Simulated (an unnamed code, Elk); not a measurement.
**Density of states of YbO**

```
CELL_PARAMETERS angstrom
0.00000 2.43000 2.43000
2.43000 0.00000 2.43000
2.43000 2.43000 0.00000
ATOMIC_POSITIONS crystal
Yb 0.00000 0.00000 0.00000
O 0.50000 0.50000 0.50000
```

The geometry is COD entry 9008772, unchecked; take it as a test cell.

Where the f shell is localised, expect the real compound to differ from this run without U.

Spin–orbit coupling is left out, though it moves levels of the heavy atoms by tenths of an eV or more.

Theory: DFT, PBE, all-electron APW+lo, Dirac cores, scalar-relativistic bands in Elk 11.2.3 with local patches.

Numerical set-up: a Γ-centred 10×10×10 k mesh, Fermi–Dirac smearing of 0.0816 eV, R·Kmax = 8 on the mean sphere radius, lmax = 10, no spin polarisation; the unnamed code's LAPW agrees with Elk's plain run of this crystal in finding no gap (where the two part, Elk's levels and gaps are left out).

States per eV and cell, averaged over 0.4 eV, from -5.9 to 3.9 eV, with energies (bin centres) from the Fermi level; empty bins are left out. The partial columns, the largest 5 alone, are parts inside the muffin-tin spheres by angular momentum, or the part between the spheres (interstitial), summed over atoms of an element.

| E (eV) | total | Yb f | O p | interstitial | Yb d | Yb p |
| --- | --- | --- | --- | --- | --- | --- |
| -5.8 | 1.66 | 0.02 | 0.96 | 0.50 | 0.10 | 0.04 |
| -5.4 | 4.43 | 0.05 | 2.73 | 1.20 | 0.30 | 0.12 |
| -5.0 | 4.53 | 0.10 | 2.86 | 1.19 | 0.21 | 0.15 |
| -4.7 | 1.38 | 0.06 | 0.90 | 0.34 | 0.04 | 0.04 |
| -4.3 | 0.03 | 0.00 | 0.02 | 0.01 | 0.00 | 0.00 |
| -1.2 | 0.01 | 0.00 | 0.00 | 0.00 | 0.00 | 0.00 |
| -0.8 | 10.82 | 10.26 | 0.01 | 0.37 | 0.16 | 0.01 |
| -0.4 | 22.61 | 21.98 | 0.09 | 0.38 | 0.13 | 0.01 |
| 0.0 | 3.09 | 2.92 | 0.04 | 0.07 | 0.04 | 0.00 |
| 0.4 | 0.36 | 0.12 | 0.02 | 0.12 | 0.08 | 0.00 |
| 0.7 | 0.50 | 0.10 | 0.04 | 0.19 | 0.14 | 0.00 |
| 1.1 | 0.63 | 0.08 | 0.05 | 0.26 | 0.20 | 0.00 |
| 1.5 | 0.77 | 0.08 | 0.07 | 0.32 | 0.26 | 0.01 |
| 1.9 | 1.17 | 0.08 | 0.13 | 0.48 | 0.40 | 0.01 |
| 2.3 | 1.41 | 0.08 | 0.19 | 0.57 | 0.47 | 0.02 |
| 2.7 | 1.18 | 0.04 | 0.20 | 0.48 | 0.35 | 0.02 |
| 3.1 | 1.23 | 0.03 | 0.19 | 0.52 | 0.35 | 0.04 |
| 3.4 | 1.65 | 0.05 | 0.22 | 0.71 | 0.50 | 0.07 |
| 3.8 | 1.31 | 0.04 | 0.15 | 0.55 | 0.44 | 0.05 |

Question: Which of the resolved shells contributes most within 0.3 eV of the Fermi level?

Answer: Yb f, with 92 % of all states there; Yb d follows with 2 %.

Question: Where is the centre of the filled Yb f states between -15 eV and the top of the filled states?

Answer: -0.52 eV from the Fermi level.

Wall times with 2 atoms in the input: unnamed code, 47 s on one thread (processor not recorded). Some hosts were shared with other jobs. The unnamed code was a development build.
